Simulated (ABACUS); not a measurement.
**HgI2 under changes of volume**

One of the cells (40.746 Å³/atom); the others are scaled copies at fixed shape and fractional positions:

```xyz
6
Lattice="2.3668 -3.7041 0.0000 2.3668 3.7041 0.0000 0.0000 0.0000 13.9430" Properties=species:S:1:pos:R:3 pbc="T T T"
Hg    2.3668   -1.1750    6.9171
Hg    2.3668    1.1750   13.8886
I     2.3668    0.6897    8.7688
I     2.3668   -0.6897    1.7973
I     2.3668   -3.0418    5.0641
I     2.3668    3.0418   12.0356
```

```yaml
Program: ABACUS 3.10.1
Functional: LDA
Potentials_or_basis: PseudoDojo NC SR 0.4.1 LDA standard
Cutoff: 966 eV
Density_cutoff: 3864 eV
Basis: plane waves
k_mesh: 6 × 6 × 2
Occupations: fermi-dirac, width 0.05 eV
Spin: no spin polarisation
```

```csv
volume (Å³/atom),energy over the lowest point (meV/atom),pressure (GPa),gap on the mesh (eV),largest force (eV/Å)
38.301,0.70,0.5,1.92,0.511
39.116,0.00,-0.2,1.91,0.313
39.931,2.72,-0.9,1.90,0.149
40.746,8.44,-1.4,1.88,0.117
41.561,16.80,-1.9,1.86,0.260
42.376,?,?,?,?
43.191,40.11,-2.7,1.83,0.528
```

**Question.** What does the run at 42.376 Å³/atom give?

**Answer.** Energy over the lowest point 27.45 meV/atom; pressure -2.3 GPa; gap on the mesh 1.85 eV; largest force 0.400 eV/Å.

Worked out: A Birch-Murnaghan fit of order 3 (a polynomial in V^(-2/3)) to the other rows has its minimum at 38.86 Å³/atom with B0 = V·E''(V) = 33 GPa and B' = 5.3 at fixed shape and positions, which overstates the stiffness. It gives 27.45 meV/atom at 42.376 Å³/atom, against the run's 27.45, and -dE/dV = -2.3 GPa, against -2.3. A straight line through the other rows of the gap, of slope -0.776 eV per unit of ln V, gives 1.85 eV, against the run's 1.85.

Energies are extrapolated to zero smearing.

Caveats: spin-orbit coupling is left out, which moves the levels of the heavy elements.

A mesh can miss the band edges.

Timing: 7 timed runs behind this (LDA equation of state; inputs of 6 atoms) needed 4.7 to 4.9 min of wall time each (median 4.9 min), on 4 MPI ranks of Intel Xeon at 2.5 GHz (Skylake/Cascade Lake). The hosts were shared, so the times are rough.
